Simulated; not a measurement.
MnSe (F-43m); Mn2 tilted by 90° from z and held.

```
Mn Se
1.0
     0.00000   -2.91000    2.91000
     0.00000    2.91000    2.91000
    -5.82000    0.00000    0.00000
Mn Se
2 2
Cartesian
  0.0000 0.0000 0.0000
  -2.9100 0.0000 2.9100
  -4.3650 1.4550 1.4550
  -1.4550 -1.4550 1.4550
```

The geometry is a structure as deposited in COD, repeated to hold the magnetic orders, held fixed and not relaxed.

Functional, mesh and filling: PBE, 9×9×6 k mesh, Fermi–Dirac smearing of 0.03 eV. PAW means the program on its default frozen-core files. Site moments are integrated in spheres about the atoms. Start moments (μB): Mn1 4.2, Mn2 4.2.

The self-consistent cycle went as follows.

```json
{"iteration": "1", "Harris–Foulkes energy less the last (meV)": "-9391.169", "density residual (eV)": "1.3e+02", "∫|m| (μB)": "4.2500"}
{"iteration": "2", "Harris–Foulkes energy less the last (meV)": "-592.552", "density residual (eV)": "5.2e+00", "∫|m| (μB)": "8.8657"}
{"iteration": "3", "Harris–Foulkes energy less the last (meV)": "344.530", "density residual (eV)": "1.1e+00", "∫|m| (μB)": "8.9989"}
{"iteration": "4", "Harris–Foulkes energy less the last (meV)": "54.994", "density residual (eV)": "1.9e-01", "∫|m| (μB)": "9.2875"}
{"iteration": "5", "Harris–Foulkes energy less the last (meV)": "-73.444", "density residual (eV)": "6.6e-02", "∫|m| (μB)": "9.4567"}
{"iteration": "6", "Harris–Foulkes energy less the last (meV)": "0.965", "density residual (eV)": "4.5e-02", "∫|m| (μB)": "9.4000"}
{"iteration": "7", "Harris–Foulkes energy less the last (meV)": "-0.807", "density residual (eV)": "2.4e-03", "∫|m| (μB)": "9.3982"}
{"iteration": "8", "Harris–Foulkes energy less the last (meV)": "-3.472", "density residual (eV)": "9.0e-04", "∫|m| (μB)": "9.3990"}
{"iteration": "9", "Harris–Foulkes energy less the last (meV)": "-3.658", "density residual (eV)": "4.8e-04", "∫|m| (μB)": "9.4004"}
{"iteration": "10", "Harris–Foulkes energy less the last (meV)": "-3.531", "density residual (eV)": "4.6e-05", "∫|m| (μB)": "9.4000"}
{"iteration": "11", "Harris–Foulkes energy less the last (meV)": "-3.566", "density residual (eV)": "1.7e-06", "∫|m| (μB)": "9.4007"}
{"iteration": "12", "Harris–Foulkes energy less the last (meV)": "-3.568", "density residual (eV)": "6.6e-08", "∫|m| (μB)": "9.4008"}
{"iteration": "13", "Harris–Foulkes energy less the last (meV)": "-10.016", "density residual (eV)": "1.9e-05", "∫|m| (μB)": "9.4224"}
{"iteration": "14", "Harris–Foulkes energy less the last (meV)": "-28.683", "density residual (eV)": "1.2e-04", "∫|m| (μB)": "9.3722"}
{"iteration": "15", "Harris–Foulkes energy less the last (meV)": "-2.529", "density residual (eV)": "3.2e-06", "∫|m| (μB)": "9.4130"}
{"iteration": "16", "Harris–Foulkes energy less the last (meV)": "-0.044", "density residual (eV)": "3.6e-08", "∫|m| (μB)": "9.4070"}
{"iteration": "17", "Harris–Foulkes energy less the last (meV)": "-0.012", "density residual (eV)": "2.5e-08", "∫|m| (μB)": "9.4070"}
{"iteration": "18", "Harris–Foulkes energy less the last (meV)": "0.000", "density residual (eV)": "6.2e-09", "∫|m| (μB)": "9.4071"}
```

Site moments (μB): Mn1 (0.00, 0.00, 4.11); Mn2 (4.11, 0.00, 0.00); Se3 (0.04, 0.00, 0.04); Se4 (0.04, 0.00, 0.04). Cell moment 6.74 μB.

The runs typed with the search for lower states off end where their start leads. None of this fixes the real material's magnetic order: only patterns that fit the cell were computed, at zero temperature, with a functional that can overstate moments.

Timing: the run behind this (4 atoms in its input) took 90 s on 2 threads of Arm Neoverse V2, with a peak memory of 0.95 GiB. The command was `dft run input.yaml --threads 2 --pin off --max-ram 6144MiB --backend cpu --events-out ev --progress --plain --runs-dir out`. The host was shared, and the program was a development build.
